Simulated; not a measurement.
Space group Pm-3m (No. 221). a = 2.798 Å, b = 2.798 Å, c = 2.798 Å, α = 90.00°, β = 90.00°, γ = 90.00°
```
atom site symmetry x y z
  Be    1a m-3m  0.0000  0.0000  0.0000
  Pd    1b m-3m  0.5000  0.5000  0.5000
```

Equation of state of this BePd structure (not necessarily the ground state), with shape and atoms relaxed at each volume where symmetry leaves them free. It has no gap at any of these volumes. The calculation used DFT PBEsol, scalar-relativistic, plane waves, PAW.

Settings: cutoff 420 eV, Γ-centred mesh 14×14×14 on the computed 2-atom cell, Gaussian smearing of 0.10 eV; no spin polarisation.

```tsv
V (Å³/atom)	E − E(largest V) (meV/atom)	P (GPa)
10.291	4.99	13.62
10.620	-15.07	6.23
10.948	-21.21	-0.01
11.277	-15.57	-5.29
11.605	0.00	-9.76
```

Problem. Fit a third-order Birch–Murnaghan equation to E(V).

Solution. V0 = 10.95 Å³/atom, B0 = 191 GPa, B0' = 4.6.

Time and hardware: 5 of the runs behind this (inputs of 2 atoms) took 3 to 10 s of wall time each (median 3.3 s), on one thread of Arm Neoverse V1. The hosts were shared, so the times are rough. The program was a development build.
